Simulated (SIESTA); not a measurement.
TiAs under changes of volume

One of the cells (17.663 Å³/atom); the others are scaled copies at fixed shape and fractional positions:

```
As Ti
1.0
     3.68019    0.00000    0.00000
    -1.84009    3.18714    0.00000
     0.00000    0.00000    6.02367
As Ti
2 2
Direct
  0.33333 0.66667 0.25000
  0.66667 0.33333 0.75000
  0.00000 0.00000 0.00000
  0.00000 0.00000 0.50000
```

The cell is a database's computed one.

```yaml
Program: SIESTA 5.4.2
Functional: LDA
Potentials_or_basis: PseudoDojo 0.4 standard (LDA files)
Basis: DZP (energy shift 0.003 Ry; two zetas on semicore shells)
Grid_cutoff: 800 Ry
Energy_shift: 0.003 Ry
k_mesh: 8 × 8 × 5
Occupations: fermi-dirac, width 0.05 eV
Spin: no spin polarisation
```

```csv
volume (Å³/atom),energy over the lowest point (meV/atom),pressure (GPa)
16.603,3.10,2.9
16.957,0.00,0.0
17.310,3.15,-2.7
17.663,11.96,-5.1
18.017,25.73,-7.3
18.370,44.07,-9.2
18.723,?,?
```

**Question.** What does the run at 18.723 Å³/atom give?

**Answer.** Energy over the lowest point 66.40 meV/atom; pressure -10.9 GPa.

Worked out: A Birch-Murnaghan fit of order 3 (a polynomial in V^(-2/3)) to the other rows has its minimum at 16.95 Å³/atom with B0 = V·E''(V) = 136 GPa and B' = 4.2 at fixed shape and positions, which overstates the stiffness. It gives 66.41 meV/atom at 18.723 Å³/atom, against the run's 66.40, and -dE/dV = -11.0 GPa, against -10.9.

Energies are extrapolated to zero smearing.

Caveats: the basis of atomic orbitals isn't converged, which shifts pressures, moduli and gaps.

Timing: 7 timed runs behind this (LDA single point; inputs of 4 atoms) needed 4.8 to 6.2 min of wall time each (median 5.5 min), on one thread of Intel Xeon at 2.5 GHz (Skylake/Cascade Lake). Launch command of the longest: `siesta TiAs.fdf > TiAs.out 2>&1`. The hosts were shared, so the times are rough.
